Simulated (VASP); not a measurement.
# AlAs: forms and broadenings of the independent-particle spectrum

AlAs, F-43m (no. 216), 2 atoms in the cell. PBE, independent-particle dielectric function; PAW potentials As, Al (PBE set).

## Input

INCAR.step1:
```
SYSTEM = AlAs
PREC = Accurate
ENCUT = 280
ISMEAR = 0
SIGMA = 0.02
EDIFF = 1E-8
LASPH = .True.
KPAR = 4
LWAVE = .False.
LCHARG = .False.
LEPSILON = .True.
```

INCAR.step2, as INCAR.step1 but for:
```
- LWAVE = .False.
- LEPSILON = .True.
+ LWAVE = .True.
+ NBANDS = 36
```

INCAR.step3:
```
SYSTEM = AlAs
PREC = Accurate
ENCUT = 280
ISMEAR = 0
SIGMA = 0.02
EDIFF = 1E-7
LASPH = .True.
KPAR = 4
LWAVE = .False.
LCHARG = .False.
LOPTICS = .True.
NBANDS = 36
NEDOS = 2000
CSHIFT = 0.1
ALGO = None
NELM = 1
ISTART = 1
```

INCAR.step4, as INCAR.step3 but for:
```
+ LNABLA = .True.
```

INCAR.step5, as INCAR.step4 but for:
```
- LNABLA = .True.
+ LPEAD = .True.
+ IPEAD = 2
```

INCAR.step6, as INCAR.step5 but for:
```
- IPEAD = 2
+ IPEAD = 1
```

INCAR.step7 changes the same tag again: IPEAD = 4.

INCAR.step8, as INCAR.step7 but for:
```
- CSHIFT = 0.1
- LPEAD = .True.
- IPEAD = 4
+ CSHIFT = 0.5
```

INCAR.step9, as INCAR.step8 but for:
```
- CSHIFT = 0.5
+ CSHIFT = 0.2
```

INCAR.step10 changes the same tag again: CSHIFT = 0.03.

INCAR.step11, as INCAR.step10 but for:
```
- ISMEAR = 0
- CSHIFT = 0.03
+ ISMEAR = -5
+ CSHIFT = 0.1
```

INCAR.step12, as INCAR.step11 but for:
```
- ISMEAR = -5
- SIGMA = 0.02
+ ISMEAR = 0
+ SIGMA = 0.2
```

INCAR.step13, as INCAR.step12 but for:
```
- SIGMA = 0.2
+ SIGMA = 0.02
+ OMEGAMAX = 12
```

INCAR.step14, as INCAR.step13 but for:
```
- OMEGAMAX = 12
+ OMEGAMAX = 60
```

KPOINTS:
```
k-points
0
Gamma
  12 12 12
```

POSCAR:
```
AlAs
1.0
    0.0000000000      2.8304000000      2.8304000000
    2.8304000000      0.0000000000      2.8304000000
    2.8304000000      2.8304000000      0.0000000000
As Al
1 1
Direct
    0.7500000000      0.7500000000      0.7500000000
    0.0000000000      0.0000000000      0.0000000000
```

Commands (each step's output is kept before the next begins):
```
cat potpaw_PBE.64/As/POTCAR potpaw_PBE.64/Al/POTCAR > POTCAR
cp INCAR.step1 INCAR
mpirun -np 4 vasp_std > vasp.out
rm WAVECAR CHG
cp INCAR.step2 INCAR
mpirun -np 4 vasp_std > vasp.out
cp INCAR.step3 INCAR
mpirun -np 4 vasp_std > vasp.out
cp INCAR.step4 INCAR
mpirun -np 4 vasp_std > vasp.out
cp INCAR.step5 INCAR
mpirun -np 4 vasp_std > vasp.out
cp INCAR.step6 INCAR
mpirun -np 4 vasp_std > vasp.out
cp INCAR.step7 INCAR
mpirun -np 4 vasp_std > vasp.out
cp INCAR.step8 INCAR
mpirun -np 4 vasp_std > vasp.out
cp INCAR.step9 INCAR
mpirun -np 4 vasp_std > vasp.out
cp INCAR.step10 INCAR
mpirun -np 4 vasp_std > vasp.out
cp INCAR.step11 INCAR
mpirun -np 4 vasp_std > vasp.out
cp INCAR.step12 INCAR
mpirun -np 4 vasp_std > vasp.out
cp INCAR.step13 INCAR
mpirun -np 4 vasp_std > vasp.out
cp INCAR.step14 INCAR
mpirun -np 4 vasp_std > vasp.out
```

## Result

- Direct gap on the mesh (eV): 2.06
- Gap on the mesh (eV): 1.44
- Bands: 36

One ground state, settings moved in the last step alone:

| Settings | ε at zero frequency | Mean energy of the absorption, weighted by Im ε (eV) | Time (s) |
|---|---|---|---|
| longitudinal form, CSHIFT 0.1 | 9.89 | 5.14 | 2 |
| transversal form (LNABLA) | 10.35 | 5.16 | 2 |
| finite differences (LPEAD), order 2 | 9.78 | 5.17 | 4 |
| finite differences (LPEAD), order 1 | 9.44 | 5.28 | 4 |
| finite differences (LPEAD), order 4 | 9.83 | 5.15 | 7 |
| CSHIFT 0.5 | 9.77 | 5.21 | 4 |
| CSHIFT 0.2 | 9.87 | 5.16 | 4 |
| tetrahedron method | 9.64 | 5.25 | 4 |
| SIGMA 0.2 | 9.90 | 5.14 | 4 |
| OMEGAMAX 12, which cuts the spectrum short | 9.80 | 5.13 | 4 |
| OMEGAMAX 60 | 9.89 | 5.14 | 3 |

The mean energy covers the spectrum up to 12 eV.

On the same mesh, density-functional perturbation theory with local fields gives ε = 9.34.

VASP 6.6.1 took 131 s on 4 cores (Intel Xeon Platinum 8259CL @ 2.50GHz (Skylake/Cascade Lake)), a shared host.
